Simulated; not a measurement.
**Property card for CsAu**

The calculation used DFT PBE, scalar-relativistic, plane waves, PAW.

Cutoff 420 eV; k points 6×6×6 on the computed 2-atom cell (Γ-centred); Gaussian smearing, width 0.02 eV; no spin polarisation.

The structure is relaxed at this level of theory with its symmetry kept.

```cif
data_structure
_symmetry_space_group_name_H-M 'Pm-3m'
_symmetry_Int_Tables_number 221
_cell_length_a 4.3729
_cell_length_b 4.3729
_cell_length_c 4.3729
_cell_angle_alpha 90.000
_cell_angle_beta 90.000
_cell_angle_gamma 90.000
_cell_volume 83.62
loop_
_atom_site_label
_atom_site_type_symbol
_atom_site_symmetry_multiplicity
_atom_site_Wyckoff_symbol
_atom_site_fract_x
_atom_site_fract_y
_atom_site_fract_z
_atom_site_occupancy
Cs1 Cs 1 b 0.50000 0.50000 0.50000 1
Au1 Au 1 a 0.00000 0.00000 0.00000 1
```

- Space group: Pm-3m (No. 221)
- Volume per atom: 41.81 Å³
- Formation energy from the elements' standard states (uncorrected): -0.321 eV/atom
- Kohn–Sham band gap: 1.08 eV, indirect from R to X
- Löwdin character of the top 1 eV of the valence band: Au 6s 86 %, Au 5d 8 %
- Electron masses at the edge by Cartesian direction of the standard setting (m_e; degenerate bands sorted by energy; no spin-orbit coupling): x: 0.44; y: 0.44; z: 0.15
- Hole masses at the edge by Cartesian direction of the standard setting (m_e; degenerate bands sorted by energy; no spin-orbit coupling): x: 0.23; y: 0.23; z: 0.23
- Bulk modulus: 10.2 GPa
- Its pressure derivative: 4.9
- Electronic dielectric constant xx, yy, zz of the standard setting (independent particles): 6.1, 6.1, 6.1
- Bader charges (e): Cs (1 in the cell) 0.76, Au (1 in the cell) -0.76

Spin-orbit coupling is left out, which matters for the bands of heavy elements.

Timing: 13 of the runs behind this took 3.7 to 47 s of wall time each (median 4.9 s), on one thread of Intel Xeon at 2.5 GHz (Skylake/Cascade Lake), where recorded. Of these: PBE single point (8 runs), 3.7 to 36 s each; PBE cell relaxation, 8.9 s. Launch command of the longest: `dft run input.yaml --threads 1 --pin off --max-ram 2560MiB --backend cpu --events-out ev --progress --plain --runs-dir out`. The times give a sense of scale, and aren't a controlled comparison. Some hosts were shared with other jobs. The program was a development build.
